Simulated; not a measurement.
GaP:

```
CELL_PARAMETERS angstrom
3.84172 0.00000 0.00000
-1.92086 3.32703 0.00000
0.00000 0.00000 6.33293
ATOMIC_POSITIONS crystal
Ga 0.33333 0.66667 0.00005
Ga 0.66667 0.33333 0.50005
P 0.33333 0.66667 0.37395
P 0.66667 0.33333 0.87395
```

Measurements of this composition are mostly on another form, of space group No. 216.

- Program: an electronic-structure code
- Task: relaxation of cell and atoms
- Functional: LDA
- Potentials or basis: built-in PAW
- Cutoff: 420 eV (not typed: the program's choice for these potentials)
- k mesh: 8 × 8 × 4
- Occupations: fermi-dirac, width 0.05 eV
- Spin: no spin polarisation

At the start: volume 20.24 Å³/atom.

Q: How do energy, volume and symmetry change on relaxing?

A: It ends after 5 steps and the volume is 19.58 Å³/atom (-3.3 %); space group P6_3mc (No. 186, to 0.05 Å).

The path:
```tsv
step	energy change (eV)	largest force (eV/Å)	volume (Å³)
1	0.0000	0.0080	80.94
2	-0.0221	0.0008	79.04
3	-0.0242	0.0008	78.26
4	-0.0242	0.0028	78.31
5	-0.0236	0.0028	78.31
```

Final structure:
```cif
data_structure
_symmetry_space_group_name_H-M 'P 1'
_symmetry_Int_Tables_number 1
_cell_length_a 3.7992
_cell_length_b 3.7992
_cell_length_c 6.2646
_cell_angle_alpha 90.000
_cell_angle_beta 90.000
_cell_angle_gamma 120.000
_cell_volume 78.31
loop_
_atom_site_label
_atom_site_type_symbol
_atom_site_fract_x
_atom_site_fract_y
_atom_site_fract_z
_atom_site_occupancy
Ga1 Ga 0.33333 0.66667 0.00008 1
Ga2 Ga 0.66667 0.33333 0.50008 1
P1 P 0.33333 0.66667 0.37392 1
P2 P 0.66667 0.33333 0.87392 1
```

Caveat: the plane-wave basis is chosen anew once the cell has moved, so the energies of steps on either side of that aren't comparable; the PAW data sets come from PBE, with cores solved anew for the run's functional, which leaves a small shift of forces and pressure.

Timing: the LDA cell relaxation behind this (4 atoms in its input) needed 14 s of wall time on 2 threads of Intel Xeon at 2.7 GHz, with a peak memory of 0.37 GiB. Launch command: `dft run input.yaml --threads 2 --pin off --max-ram 5632MiB --backend cpu --events-out ev --progress --plain --runs-dir out`. The host was shared, and the program was a development build.
